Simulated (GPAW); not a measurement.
# Mg2Ge (Fm-3m) in GPAW: single point with PBE

Aim: the single point of Mg2Ge with PBE.

Everything below comes from runs of GPAW 26.7.0. Logs are shortened: lines on timing, memory, paths and dates and some standing lists are left out, and cuts for length are marked. The log counts tension as positive stress, the text compression.

## Step 1: The crystal as given

The structure is cubic, space group Fm-3m (No. 225). Conventional cell: a = 6.378 Å, b = 6.378 Å, c = 6.378 Å, α = 90.00°, β = 90.00°, γ = 90.00°. Ge (site symmetry m-3m) is surrounded by 8 Mg at 2.76 Å. Around Mg (site symmetry -43m) lie 4 Ge at 2.76 Å.

## Step 2: Single point, PBE

run.py

```python
from ase.dft.bandgap import bandgap
from ase.io import read, write
from ase.units import GPa
from gpaw import GPAW, PW

atoms = read('Mg2Ge.xyz')

calc = GPAW(mode=PW(650),
            xc='PBE',
            kpts={'size': (6, 6, 6), 'gamma': True},
            occupations={'name': 'fermi-dirac', 'width': 0.05},
            nbands=22,
            maxiter=120,
            txt='gpaw.txt')
atoms.calc = calc
energy = atoms.get_potential_energy()
forces = atoms.get_forces()
stress = atoms.get_stress()
calc.write('gs.gpw')
write('result.traj', atoms)
print(f'Energy: {energy:.6f} eV')
print('Forces (eV/A):')
print(forces.round(4))
print('Stress (GPa):', (stress / GPa).round(3))
print('Fermi level:', round(calc.get_fermi_level(), 4), 'eV')
print(f'Gap: {bandgap(calc)[0]:.4f} eV, direct: {bandgap(calc, direct=True)[0]:.4f} eV')
```

Mg2Ge.xyz

```xyz
3
Lattice="0.0000000000 3.1890000000 3.1890000000 3.1890000000 0.0000000000 3.1890000000 3.1890000000 3.1890000000 0.0000000000" Properties=species:S:1:pos:R:3 pbc="T T T"
Ge     0.0000000000      0.0000000000      0.0000000000
Mg     4.7835000000      4.7835000000      4.7835000000
Mg     1.5945000000      1.5945000000      1.5945000000
```

Potentials or basis: GPAW PAW data sets (gpaw-data 1.2.1), pw.

Run with:

```
OMP_NUM_THREADS=1 python run.py
```

gpaw.txt:

```text
__  _  _
 | _ |_)|_||  |
 |__||  | ||/\| - 26.7.0

Input parameters:
  mode=PW(ecut=650.0),
  kpts=MonkhorstPack(size=(6, 6, 6), gamma=True),
  maxiter=120,
  nbands=22,
  occupations=Occupations(name='fermi-dirac', width=0.05),
  xc=XC(name='PBE')

Diagonalizing LCAO Hamiltonian
Converting LCAO to pw mode

                      Mg

            Mg

       Ge

Atoms  # Å, Bohr magnetons
|   | symbol |        x |        y |        z |    initial magnetic moments |
|---|--------|----------|----------|----------|-----------------------------|
| 0 |     Ge | 0.000000 | 0.000000 | 0.000000 | ( 0.0000,  0.0000,  0.0000) |
| 1 |     Mg | 4.783500 | 4.783500 | 4.783500 | ( 0.0000,  0.0000,  0.0000) |
| 2 |     Mg | 1.594500 | 1.594500 | 1.594500 | ( 0.0000,  0.0000,  0.0000) |

Unit cell  # Å
| periodic |        x |        y |        z |  lengths |    angles |
|----------|----------|----------|----------|----------|-----------|
|      yes | 0.000000 | 3.189000 | 3.189000 | 4.509927 | 60.000000 |
|      yes | 3.189000 | 0.000000 | 3.189000 | 4.509927 | 60.000000 |
|      yes | 3.189000 | 3.189000 | 0.000000 | 4.509927 | 60.000000 |

Number of symmetries: 48
Symmetry operations  # r_c * U_cc + t_c -> r_c
|    | kind |            matrix            |
|----|------|------------------------------|
|  0 |  σ   |  1, 0, 0,  1, 0,-1,  1,-1, 0 |
|  1 |  C2  |  1, 0, 0,  1,-1, 0,  1, 0,-1 |
|  2 |  E   |  1, 0, 0,  0, 1, 0,  0, 0, 1 |
|  3 |  σ   |  1, 0, 0,  0, 0, 1,  0, 1, 0 |
|  4 |  C4  |  1, 0,-1,  1, 0, 0,  1,-1, 0 |
|  5 |  S6  |  1, 0,-1,  1,-1, 0,  1, 0, 0 |
|  6 |  σ   |  1, 0,-1,  0, 1,-1,  0, 0,-1 |
|  7 |  C3  |  1, 0,-1,  0, 0,-1,  0, 1,-1 |
|  8 |  S6  |  1,-1, 0,  1, 0, 0,  1, 0,-1 |
|  9 |  C4  |  1,-1, 0,  1, 0,-1,  1, 0, 0 |
| 10 |  C3  |  1,-1, 0,  0,-1, 1,  0,-1, 0 |
| 11 |  σ   |  1,-1, 0,  0,-1, 0,  0,-1, 1 |
| 12 |  σ   |  0, 1, 0,  1, 0, 0,  0, 0, 1 |
| 13 |  C4  |  0, 1, 0,  0, 1,-1, -1, 1, 0 |
| 14 |  C3  |  0, 1, 0,  0, 0, 1,  1, 0, 0 |
| 15 |  S6  |  0, 1, 0, -1, 1, 0,  0, 1,-1 |
| 16 |  C2  |  0, 1,-1,  1, 0,-1,  0, 0,-1 |
| 17 |  σ   |  0, 1,-1,  0, 1, 0, -1, 1, 0 |
| 18 |  S4  |  0, 1,-1,  0, 0,-1,  1, 0,-1 |
| 19 |  C4  |  0, 1,-1, -1, 1, 0,  0, 1, 0 |
| 20 |  C3  |  0, 0, 1,  1, 0, 0,  0, 1, 0 |
| 21 |  σ   |  0, 0, 1,  0, 1, 0,  1, 0, 0 |
| 22 |  S6  |  0, 0, 1,  0,-1, 1, -1, 0, 1 |
| 23 |  C4  |  0, 0, 1, -1, 0, 1,  0,-1, 1 |
| 24 |  S4  |  0, 0,-1,  1, 0,-1,  0, 1,-1 |
| 25 |  C3  |  0, 0,-1,  0, 1,-1,  1, 0,-1 |
| 26 |  C2  |  0, 0,-1,  0,-1, 0, -1, 0, 0 |
| 27 |  S6  |  0, 0,-1, -1, 0, 0,  0,-1, 0 |
| 28 |  S4  |  0,-1, 1,  1,-1, 0,  0,-1, 0 |
| 29 |  C4  |  0,-1, 1,  0, 0, 1, -1, 0, 1 |
| 30 |  C2  |  0,-1, 1,  0,-1, 0,  1,-1, 0 |
| 31 |  σ   |  0,-1, 1, -1, 0, 1,  0, 0, 1 |
| 32 |  C3  |  0,-1, 0,  1,-1, 0,  0,-1, 1 |
| 33 |  S6  |  0,-1, 0,  0, 0,-1, -1, 0, 0 |
| 34 |  S4  |  0,-1, 0,  0,-1, 1,  1,-1, 0 |
| 35 |  C2  |  0,-1, 0, -1, 0, 0,  0, 0,-1 |
| 36 |  C2  | -1, 1, 0,  0, 1, 0,  0, 1,-1 |
| 37 |  S6  | -1, 1, 0,  0, 1,-1,  0, 1, 0 |
| 38 |  S4  | -1, 1, 0, -1, 0, 1, -1, 0, 0 |
| 39 |  C3  | -1, 1, 0, -1, 0, 0, -1, 0, 1 |
| 40 |  S6  | -1, 0, 1,  0, 0, 1,  0,-1, 1 |
| 41 |  C2  | -1, 0, 1,  0,-1, 1,  0, 0, 1 |
| 42 |  C3  | -1, 0, 1, -1, 1, 0, -1, 0, 0 |
| 43 |  S4  | -1, 0, 1, -1, 0, 0, -1, 1, 0 |
| 44 |  C2  | -1, 0, 0,  0, 0,-1,  0,-1, 0 |
| 45 |  i   | -1, 0, 0,  0,-1, 0,  0, 0,-1 |
| 46 |  σ   | -1, 0, 0, -1, 1, 0, -1, 0, 1 |
| 47 |  C2  | -1, 0, 0, -1, 0, 1, -1, 1, 0 |

BZ-sampling:
  Number of BZ points: 216
  Number of IBZ points: 16

  Monkhorst-Pack size: [6, 6, 6]
  Monkhorst-Pack shift: [0.08333333333333333, 0.08333333333333333, 0.08333333333333333]

K-points  # in reciprocal-cell coordinates
|     |                                coordinates |     weight |
|-----|--------------------------------------------|------------|
|   0 | (  0.00000000,   0.00000000,   0.00000000) | 0.00462963 |
|   1 | (  0.16666667,   0.16666667,   0.00000000) | 0.02777778 |
|   2 | (  0.16666667,   0.16666667,   0.16666667) | 0.03703704 |
|   3 | (  0.33333333,   0.16666667,   0.16666667) | 0.05555556 |
|   4 | (  0.33333333,   0.33333333,  -0.33333333) | 0.05555556 |
|   5 | (  0.33333333,   0.33333333,   0.00000000) | 0.02777778 |
|   6 | (  0.33333333,   0.33333333,   0.16666667) | 0.11111111 |
|   7 | (  0.33333333,   0.33333333,   0.33333333) | 0.03703704 |
|   8 | (  0.50000000,   0.33333333,  -0.33333333) | 0.11111111 |
|   9 | (  0.50000000,   0.33333333,  -0.16666667) | 0.05555556 |
| ... |                                            |            |
|  15 | (  0.50000000,   0.50000000,   0.50000000) | 0.01851852 |

Plane wave coefficients: 2457
Cutoff: 650.0 eV

Spin-components: 1 (collinear spins)
Bands:           22
Projectors:      15
Spin-degeneracy: 2
Datatype:        complex128

Parallelization:
  kpt:    1
  domain: 1
  band:   1

Density:
  Valence electrons: 24.0
  Components: 1
  Grid points: [27 27 27]
  Charge: 0.0  # |e|

Potential:
  Grid points: [27 27 27]

species:
  Ge:
    name:    Germanium
    Z:       32.0
    valence: 4
    core:    28
    charge:  0.0  # [|e|]
    compensation charges:
      type: gauss
      rc: 0.32  # [Å]
      lmax: 2
    cutoffs:
      filter: 1.77  # [Å]
      core: 3.42  # [Å]
    projectors
    | kind |    occ | energy [eV] | rcut [Å] |
    |------|--------|-------------|----------|
    |   4s |  2.000 |     -11.726 |    1.005 |
    |   4p |  2.000 |      -3.896 |    1.005 |
    |    s |        |      15.485 |    1.005 |
    |    p |        |      23.315 |    1.005 |
    |    d |        |       0.000 |    1.005 |

    Using partial waves for Ge as LCAO basis

  Mg:
    name:    Magnesium
    Z:       12.0
    valence: 10
    core:    2
    charge:  0.0  # [|e|]
    compensation charges:
      type: gauss
      rc: 0.33  # [Å]
      lmax: 2
    cutoffs:
      filter: 1.86  # [Å]
      core: 0.54  # [Å]
    projectors
    | kind |    occ | energy [eV] | rcut [Å] |
    |------|--------|-------------|----------|
    |   2s |  2.000 |     -79.840 |    1.090 |
    |   3s |  2.000 |      -4.705 |    1.090 |
    |   2p |  6.000 |     -46.613 |    1.085 |
    |   3p |  0.000 |      -1.330 |    1.085 |
    |    d |        |       0.000 |    1.037 |

    Using partial waves for Mg as LCAO basis

Reference energy: -67996.927630  # eV

eigensolver:
  PPCG
  Converge bands: occupied
  niter=2

density mixing:
  MSR1-Mixer
  Pratt-step length: 0.05
  Maximum mixing coefficient: 0.75
  Old densities: 10
  SVD Regularization: 0.005
  Good broyden scale: 1.0
  Trust region scale: 1.0
  Backstep threshold: 4.0
  History deletion threshold: 6.0
  Fourier metric: weight=20.0, sigma=0.015

occupation numbers:
  Fermi-Dirac:
    width: 0.0500  # eV

poisson solver:
  ecut: 5200.0  # eV

xc functional:
  name: PBE with 2 nearest neighbor stencil

convergence criteria:
- Maximum [total energy] change in last 3 cyles: 0.0005 eV / valence electron
- Maximum integral of absolute [dens]ity change: 0.0001 electrons / valence electron
- Maximum integral of absolute [eigenst]ate change: 4e-08 eV^2 / valence electron
maximum number of iterations: 120

SCF iterations
|iter     | |      energy | eigst |  dens |
|---------|-|-------------|-------|-------|
|iter:   1| |   -8.849991 | +0.21 |       |
|iter:   2| |   -8.787851 | -2.02 | -1.17 |
|iter:   3| |   -8.533569 | -1.71 | -1.20 |
|iter:   4| |   -8.537040 | -3.31 | -1.85 |
|iter:   5| |   -8.537732c| -3.90 | -2.29 |
|iter:   6| |   -8.537741c| -5.55 | -3.52 |
|iter:   7| |   -8.537743c| -6.63 | -3.92 |
|iter:   8| |   -8.537743c| -7.88c| -4.80c|

Converged in 8 steps
Energy contributions relative to reference atoms: (reference = -67996.927630)

Energy contributions:
  Kinetic:          10.440972
  Coulomb:          -6.196434
  Zero:             -0.050100
  External:          0.000000
  Xc:              -12.731380
  Entropy:          -0.001605
  Spinorbit:         0.000000
  ----------------------------
  Free energy:      -8.538546
  Extrapolated:     -8.537743

dipole moment: (-20.794346, -20.794346, -20.794346)  # |e|*Ang

Fermi level: 4.619
Eigenvalues  # (at kpt = [0.000, 0.000, 0.000])
| band index |      eig [eV] | occ [0-2] |
|------------|---------------|-----------|
|          0 |       -71.670 |     2.000 |
|        ... |               |           |
|          4 |       -38.453 |     2.000 |
|          5 |       -38.440 |     2.000 |
|          6 |       -38.440 |     2.000 |
|          7 |       -38.440 |     2.000 |
|          8 |        -5.193 |     2.000 |
|          9 |         4.555 |     1.568 |
[... 8 lines left out ...]
|         18 |        10.752 |     0.000 |
|         19 |        11.636 |     0.000 |
|        ... |               |           |
|         21 |        11.636 |     0.000 |

Gap: 0.125 eV
Transition (v -> c):
  (s=0, k=0, n=11, [0.00, 0.00, 0.00]) -> (s=0, k=12, n=12, [0.50, 0.50, 0.00])
Direct/indirect transitions are different
Direct gap: 1.079 eV
Transition at: (s=0, k=0, n=11, [0.00, 0.00, 0.00])

Forces  # eV/Ang
|        x |        y |       z |
|----------|----------|---------|
|  0.00000 |  0.00000 | 0.00000 |  # Ge   0
| -0.00000 |  0.00000 | 0.00000 |  # Mg   1
|  0.00000 | -0.00000 | 0.00000 |  # Mg   2

Stress tensor  # eV/Ang^3
|         x |         y |         z |
|-----------|-----------|-----------|
| -0.006811 | -0.000000 | -0.000000 |
| -0.000000 | -0.006811 |  0.000000 |
| -0.000000 |  0.000000 | -0.006811 |

# Writing to gs.gpw (mode='')
```

It took 18 s on 1 thread of Arm Neoverse V1, shared host; peak memory 0.17 GiB.

Results:

```yaml
Free_energy: -8.5385 eV
Pressure: 1.1 GPa
Band_gap_on_the_k_mesh: 0.13 eV, indirect (least direct gap 1.08 eV)
```

Levels at points of the mesh, in eV from the valence-band top:
```csv
k point,band 8,band 9,band 10,band 11,band 12,band 13,band 14,band 15,band 16,band 17
"(0.00, 0.00, 0.00)",-42.99,-9.75,0.00,0.00,0.00,1.08,2.80,2.80,2.80,6.09
"(0.50, 0.50, 0.00)",-42.99,-8.03,-4.55,-2.02,-2.02,0.13,0.53,7.92,7.92,8.87
"(0.50, 0.50, 0.50)",-43.00,-8.50,-4.87,-0.74,-0.74,1.02,2.74,2.74,4.84,8.06
```

Caveat: the cutoff is short for stress and forces, so pressures can be off by a GPa or more.
